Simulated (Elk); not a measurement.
## Density of states of NdSe

```cif
data_structure
_symmetry_space_group_name_H-M 'Fm-3m'
_symmetry_Int_Tables_number 225
_cell_length_a 5.8790
_cell_length_b 5.8790
_cell_length_c 5.8790
_cell_angle_alpha 90.000
_cell_angle_beta 90.000
_cell_angle_gamma 90.000
_cell_volume 203.19
loop_
_atom_site_label
_atom_site_type_symbol
_atom_site_symmetry_multiplicity
_atom_site_Wyckoff_symbol
_atom_site_fract_x
_atom_site_fract_y
_atom_site_fract_z
_atom_site_occupancy
Nd1 Nd 4 a 0.00000 0.00000 0.00000 1
Se1 Se 4 b 0.50000 0.00000 0.00000 1
```

The runs use the primitive cell with vectors (0.000, 2.939, 2.939), (2.939, 0.000, 2.939), (2.939, 2.939, 0.000) Å, to which the k mesh refers.

The cell comes from COD entry 1537356, which wasn't checked; take it as a given geometry.

Where the f shell is localised, expect the real compound to differ from this run without U.

Runs of this kind can end on a higher state of the open shell or of the magnetic order, so this needn't be the ground state of the method.

No spin–orbit coupling, which matters for the heavy atoms here.

Computed with DFT, PBE, all-electron APW+lo, Dirac cores, scalar-relativistic bands in Elk 11.2.3 with local patches.

Numerical set-up: a Γ-centred 9×9×9 k mesh, Fermi–Dirac smearing of 0.0544 eV, R·Kmax = 8 on the mean sphere radius, lmax = 10, spin-polarised from start moments Nd1 up, ending with a cell moment of 3.66 μB; no run of a second program bears this one out, and levels, gaps and moments can depend on Elk's basis and start.

States per eV and cell, averaged over 0.4 eV, from -5.9 to 5.9 eV, with energies (bin centres) from the Fermi level; empty bins are left out. The partial columns, the largest 4 alone, are parts inside the muffin-tin spheres by angular momentum, or the part between the spheres (interstitial), summed over atoms of an element and both spins.

| E (eV) | spin-up | spin-down | Nd f | interstitial | Nd d | Se p |
| --- | --- | --- | --- | --- | --- | --- |
| -5.8 | 0.04 | 0.00 | 0.00 | 0.02 | 0.00 | 0.02 |
| -5.4 | 0.35 | 0.12 | 0.00 | 0.23 | 0.02 | 0.19 |
| -5.0 | 0.83 | 0.58 | 0.01 | 0.65 | 0.08 | 0.58 |
| -4.7 | 0.79 | 0.91 | 0.02 | 0.75 | 0.09 | 0.74 |
| -4.3 | 1.17 | 0.87 | 0.02 | 0.80 | 0.18 | 0.96 |
| -3.9 | 2.28 | 1.87 | 0.06 | 1.53 | 0.38 | 2.02 |
| -3.5 | 1.63 | 2.07 | 0.09 | 1.34 | 0.26 | 1.84 |
| -3.1 | 0.62 | 1.10 | 0.07 | 0.59 | 0.09 | 0.90 |
| -2.7 | 0.06 | 0.24 | 0.02 | 0.09 | 0.01 | 0.16 |
| -1.6 | 0.03 | 0.00 | 0.00 | 0.01 | 0.01 | 0.00 |
| -1.2 | 0.20 | 0.00 | 0.05 | 0.09 | 0.05 | 0.00 |
| -0.8 | 1.98 | 0.05 | 1.60 | 0.28 | 0.12 | 0.01 |
| -0.4 | 5.37 | 0.16 | 4.87 | 0.43 | 0.16 | 0.03 |
| 0.0 | 4.86 | 0.27 | 4.39 | 0.46 | 0.19 | 0.05 |
| 0.4 | 4.51 | 0.46 | 4.24 | 0.43 | 0.20 | 0.05 |
| 0.7 | 2.01 | 0.77 | 1.92 | 0.48 | 0.27 | 0.06 |
| 1.1 | 0.75 | 0.82 | 0.64 | 0.49 | 0.32 | 0.06 |
| 1.5 | 0.81 | 2.20 | 1.87 | 0.58 | 0.41 | 0.07 |
| 1.9 | 0.71 | 6.73 | 5.97 | 0.77 | 0.52 | 0.05 |
| 2.3 | 0.78 | 4.56 | 4.03 | 0.63 | 0.50 | 0.05 |
| 2.7 | 1.32 | 3.81 | 3.35 | 0.73 | 0.78 | 0.13 |
| 3.1 | 1.51 | 1.91 | 1.24 | 0.81 | 1.05 | 0.15 |
| 3.4 | 1.43 | 1.58 | 0.42 | 0.93 | 1.29 | 0.17 |
| 3.8 | 1.53 | 1.65 | 0.26 | 1.02 | 1.44 | 0.19 |
| 4.2 | 1.50 | 1.56 | 0.15 | 1.00 | 1.45 | 0.18 |
| 4.6 | 0.87 | 1.64 | 0.11 | 0.84 | 1.13 | 0.15 |
| 5.0 | 0.61 | 1.43 | 0.07 | 0.68 | 0.92 | 0.13 |
| 5.4 | 0.54 | 0.83 | 0.04 | 0.48 | 0.57 | 0.10 |
| 5.8 | 0.37 | 0.64 | 0.03 | 0.38 | 0.34 | 0.08 |

**Question.** Which of the resolved shells contributes most within 0.3 eV of the Fermi level?

**Answer.** Nd f, with 86 % of all states there; Nd d follows with 4 %.

**Question.** Where is the centre of the filled Nd f states between -15 eV and the top of the filled states?

**Answer.** -0.52 eV from the Fermi level.

Cost: the Elk run behind this (2 atoms in its input) took 4.5 min of wall time on one thread (processor not recorded).
